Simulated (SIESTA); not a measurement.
NiHg:

```
CELL_PARAMETERS angstrom
2.98399 0.00000 0.00000
0.00000 2.98399 0.00000
0.00000 0.00000 3.14000
ATOMIC_POSITIONS crystal
Hg 0.00000 0.00000 0.00000
Ni 0.50000 0.50000 0.50000
```

- Program: SIESTA 5.4.2
- Task: single point
- Functional: PBE
- Potentials or basis: PseudoDojo 0.4 standard (PBE files)
- Basis: DZP (energy shift 0.002 Ry)
- Grid cutoff: 800 Ry
- Energy shift: 0.002 Ry
- k mesh: 9 × 9 × 9
- Occupations: fermi-dirac, width 0.05 eV
- Spin: collinear spin, ferromagnetic start
- Starting moments: [0.0, 1.0] μB

On this cell: pressure 16.1 GPa; largest force under 0.003 eV/Å; net moment 0.00 μB per cell; band gap on the k mesh none (metal or under the smearing width).

The same run follows on a disturbed copy (atoms moved at random, drawn with an rms of 0.05 Å):

```
Hg Ni
1.0
     2.98399    0.00000    0.00000
     0.00000    2.98399    0.00000
     0.00000    0.00000    3.14000
Hg Ni
1 1
Direct
  0.00546 0.99824 0.02097
  0.50696 0.48982 0.50543
```

What changes?

The energy (extrapolated to zero smearing) moves by +7.4 meV/atom; pressure 16.6 GPa; largest force 0.551 eV/Å; net moment 0.00 μB per cell; band gap on the k mesh none (metal or under the smearing width).

Forces in eV/Å, atoms in the order of the input:
```
Hg   0.040 -0.238 -0.494
Ni  -0.041  0.238  0.495
```

Stress tensor (GPa, compression positive):
```
17.38  0.04 -0.06
 0.04 17.34  0.32
-0.06  0.32 15.22
```

Caveats: semicore shells carry a single zeta, which can move pressures by several GPa and volumes by a few percent; the valence orbitals were made in a potential fitted to the semicore shell under them, which widens gaps by tenths of an eV or more; the basis of atomic orbitals isn't converged, which shifts pressures, moduli and gaps; so large a pressure means that the cell lies far from this level's equilibrium, or that cutoff or potentials fall short (some runs).

Time and hardware: two timed runs behind this (PBE single point; inputs of 2 atoms) needed 1.7 min of wall time each, on one thread of Arm Neoverse V1. Launch command of the longer: `siesta NiHg.fdf > NiHg.out 2>&1`. The hosts were shared with other jobs.
